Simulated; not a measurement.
CaClF: ab initio molecular dynamics

Method: DFT PBE, scalar-relativistic, plane waves, PAW. Cutoff 420 eV, shifted (0.5, 0.5, 0.5 steps) 2×2×2 k-points, Fermi–Dirac smearing of 0.039 eV. The mesh is coarse. No spin polarisation.

18 atoms, starting at 1.01 times the perfect crystal's volume (space group P4/nmm, the cell as given, not relaxed at this level); Langevin thermostat at 450 K (friction 0.05 fs⁻¹), fixed cell; 39 steps of 4 fs. The run is short and not equilibrated. The time step is on the long side.

First frame:

```xyz
18
Lattice="-3.9069 3.9069 0.0000 0.0000 0.0000 -6.8407 -3.9069 -7.8139 0.0000" Properties=species:S:1:pos:R:3 pbc="T T T"
Ca   -1.9535   -3.9069   -5.4985
Ca   -1.9535    0.0000   -5.4985
Ca   -5.8604   -3.9069   -5.4985
Ca   -3.9069   -1.9535   -1.3421
Ca   -3.9069    1.9535   -1.3421
Ca   -3.9069   -5.8604   -1.3421
Cl   -1.9535   -3.9069   -2.4407
Cl   -1.9535    0.0000   -2.4407
Cl   -5.8604   -3.9069   -2.4407
Cl   -3.9069   -1.9535   -4.3999
Cl   -3.9069    1.9535   -4.3999
Cl   -3.9069   -5.8604   -4.3999
F    -3.9069   -3.9069    0.0000
F    -3.9069    0.0000    0.0000
F     0.0000    0.0000    0.0000
F    -1.9535   -1.9535    0.0000
F    -1.9535    1.9535    0.0000
F    -5.8604   -1.9535    0.0000
```

| Property | Result |
| --- | --- |
| Mean temperature over the second half | 448 K |
| Mean pressure over the second half (kinetic part included) | 2.7 GPa |
| Mean potential energy above the perfect crystal (as given, at volume ratio 1; besides heat the difference comes from the crystal's own pressure of 1.3 GPa; its own run had another smearing, without effect beside its gap) | 58 meV/atom |
| Mean-square drift of Ca from first to last step (mean shift of all atoms removed) | 0.03 Å² |
| Mean-square drift of Cl from first to last step (mean shift of all atoms removed) | 0.05 Å² |
| Mean-square drift of F from first to last step (mean shift of all atoms removed) | 0.06 Å² |

Pair distribution functions g(r), second half of the run, up to half the cell's height:

```tsv
r (Å)	Ca-F	F-F
2.05	0.0	0.0
2.15	1.6	0.0
2.25	6.8	0.0
2.35	10.2	0.0
2.45	5.5	0.0
2.55	3.3	0.6
```

Along the run (potential energy from its first value; pressure with the kinetic part):

```
t (fs) T (K)  ΔE_pot (meV/atom) P (GPa)
   0.0    425                0.0      1.0
   4.0    441                1.6      1.2
   8.0    339                6.0      1.3
  12.0    329               11.6      1.5
  16.0    285               17.2      1.7
  20.0    346               21.9      1.9
  24.0    390               26.3      2.1
  28.0    302               31.0      2.2
  32.0    355               34.9      2.4
  36.0    377               36.7      2.5
  40.0    379               36.9      2.5
  44.0    446               36.8      2.6
  48.0    481               36.7      2.6
  52.0    467               38.0      2.7
  56.0    383               40.9      2.7
  60.0    340               44.1      2.7
  64.0    321               47.6      2.8
  68.0    422               51.1      2.9
  72.0    399               54.7      2.9
  76.0    452               55.8      2.9
  80.0    470               54.7      2.8
  84.0    417               54.0      2.7
  88.0    455               53.0      2.7
  92.0    476               53.5      2.8
  96.0    453               56.1      2.8
 100.0    395               58.8      2.9
 104.0    409               60.9      2.9
 108.0    428               64.0      3.0
 112.0    458               65.8      3.0
 116.0    429               65.6      3.0
 120.0    312               65.3      2.8
 124.0    345               61.9      2.7
 128.0    427               57.6      2.6
 132.0    583               54.6      2.6
 136.0    594               54.1      2.5
 140.0    459               55.8      2.4
 144.0    425               56.6      2.4
 148.0    520               57.5      2.4
 152.0    462               60.3      2.4
 156.0    440               63.8      2.4
```

Cost: 1 run of about 13 core-minutes (earlier runs that led there not counted), on Arm Neoverse N1 (shared hosts).